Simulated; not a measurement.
Input and command of a calculation (plane waves; scalar-relativistic PAW potentials unless the input names others):

```yaml
crystal:
  lattice:
    - [3.3466120424, 0.0, 0.0]
    - [0.0, 3.3466120424, 0.0]
    - [0.0, 0.0, 7.7112766064]
  atoms:
    - { symbol: Si, position: [0.0, 0.0, 0.3352908813] }
    - { symbol: Si, position: [0.5, 0.5, 0.1647091187] }
    - { symbol: Si, position: [0.5, 0.5, 0.8352908813] }
    - { symbol: Si, position: [0.0, 0.0, 0.6647091187] }
    - { symbol: W, position: [0.0, 0.0, 0.0] }
    - { symbol: W, position: [0.5, 0.5, 0.5] }
basis:
  ecutwfc: 420
kpoints:
  mp_grid: { grid: [12, 11, 7] }
hamiltonian:
  xc: pbesol
scf:
  occupations: { method: gaussian, width: 0.1 }
  max_iter: 75
output:
  forces: true
  eigenvalues: true
  stress: true
```

```bash
dft run input.yaml --threads 1 --pin off --max-ram 2560MiB --backend cpu --events-out ev --progress --plain --runs-dir out
```

Abridged log:
```
Warning: crystal.symmetry: narrowed to the stabiliser of the k-point mesh — unitary ops 32 → 16; excluded 16 operations that carry a point of the 12×11×7 mesh (shift [0, 0, 0]) off the mesh (the run samples exactly the mesh kpoints.mp_grid names, as under crystal.symmetry.detect: false, and its converged state has the mesh's symmetry, not the crystal's; ε∞, the Born charges and the force constants of a linear response (`dielectric:` by the response, `phonons.method: dfpt`) are averaged over those of the crystal's operations that the state keeps within a tolerance, where `mesh_tensors`, `unaver ...
Pseudopotentials: kind: paw
Pseudopotential: Si, paw, valence charge 4, recommended cutoff 420 eV (normal)
Pseudopotential: W, paw, valence charge 14, recommended cutoff 420 eV (normal)
Functional definition: PBEsol
Crystal: 6 atoms, lattice volume = 86.365 Å³
Basis set: ecut = 420 eV, 1681 PW (Γ), exchange–correlation on 48×48×108 points (8 copies of the dense FFT grid, shifted against one another)
Bands: 28, of which v1, the nominal top of the filled ones, is band 22 counted from 1 (21 counted from 0)
Symmetry: 16 space group operations
k-points: 168 of 924
Initial density: superposition of atomic densities (neutral atoms: chi_scale 0, normalization atom), corrected by the library's trained network
Initial wavefunctions: pseudopotential atomic-orbital guess
Functional: x = pbesol(κ = 0.804, μ = 0.12345679), c = pbesol(β = 0.046)
SCF iter   1: F=—  HF=-23001.309471 eV  |F-HF|=—  |Δ(HF+E_count)|=         —  Δρ=4.50e-3  dr2=2.02e-2  ethr=1.77e-3  ⟨swp⟩=6.4  Hψ=22914  notcnv=0
SCF iter   2: F=—  HF=-23001.306138 eV  |F-HF|=—  |Δ(HF+E_count)|=   3.33e-3  Δρ=2.27e-3  dr2=2.93e-3  ethr=4.59e-5  ⟨swp⟩=1.6  Hψ=6511  notcnv=0  defer=1
SCF iter   3: F=—  HF=-23001.305796 eV  |F-HF|=—  |Δ(HF+E_count)|=   3.42e-4  Δρ=7.45e-4  dr2=3.57e-4  ethr=6.66e-6  ⟨swp⟩=2.2  Hψ=6605  notcnv=0  defer=1
SCF iter   4: F=—  HF=-23001.305709 eV  |F-HF|=—  |Δ(HF+E_count)|=   8.71e-5  Δρ=8.14e-5  dr2=4.18e-6  ethr=8.11e-7  ⟨swp⟩=2.1  Hψ=6456  notcnv=0  defer=1
SCF iter   5: F=—  HF=-23001.305652 eV  |F-HF|=—  |Δ(HF+E_count)|=   5.62e-5  Δρ=1.30e-5  dr2=1.12e-7  ethr=9.51e-9  ⟨swp⟩=2.1  Hψ=6658  notcnv=0  defer=1
SCF iter   6: F=-23001.305652 eV  HF=-23001.305652 eV  |F-HF|=3.07e-9  |Δ(HF+E_count)|=   1.02e-8  Δρ=1.95e-6  dr2=4.55e-9  ethr=2.27e-10  ⟨swp⟩=8.4  Hψ=19981  notcnv=0
SCF 1 converged in 6 iterations: F = -23001.305652 eV  dr2 = 4.55e-9
SCF converged after 6 iterations
Free energy (F): -23001.305652 eV
Harris-Foulkes:  -23001.305652 eV  (|F-HF|=3.07e-9)
Internal energy: -23001.301563 eV  (E = F + TS)
E sigma→0 (E₀):  -23001.303608 eV
Entropy (-TS):   -0.004089 eV (-0.682 meV/atom)
Fermi energy:    15.238927 eV
--- Forces (eV/Å), atoms counted from 1 ---
  atom   1  Si     0.00000000     0.00000000     0.00885791
  atom   2  Si     0.00000000     0.00000000    -0.00885791
  atom   3  Si     0.00000000     0.00000000     0.00885791
  atom   4  Si     0.00000000     0.00000000    -0.00885791
  atom   5  W      0.00000000     0.00000000     0.00000000
  atom   6  W      0.00000000     0.00000000     0.00000000
--- Stress (GPa, compression-positive) ---
      -19.709966       0.000000       0.000000
        0.000000     -19.786525       0.000000
        0.000000       0.000000       0.026291
  P = ⅓ Tr σ = -13.1567 GPa (-131.567 kbar)
```

One setting here is unusual or wrong in general: a mesh that breaks the symmetry (kpoints.mp_grid.grid: [12, 12, 6] → [12, 11, 7]). For this cell it did little harm to the result: the run converged in 6 SCF iterations with an energy at zero smearing 0.32 meV/atom above the reference's, pressure -13.16 GPa, largest force 0.009 eV/Å, no gap on the mesh. The program drops the symmetry operations that the mesh breaks, which leaves more k-points to solve, 168 here. The stress tensor, though, breaks the crystal's symmetry by up to 0.04 GPa, which comes from the mesh. A reference run on usual settings, whose relaxation ended at this geometry, converged, and the end of its own relaxation has pressure -13.17 GPa, largest force 0.008 eV/Å, no gap on the mesh (its cell was held, or driven to that pressure on purpose).

The run took 19 s on 1 thread of Intel(R) Xeon(R) Processor @ 2.70GHz, with other jobs on the host, peak memory 0.57 GiB.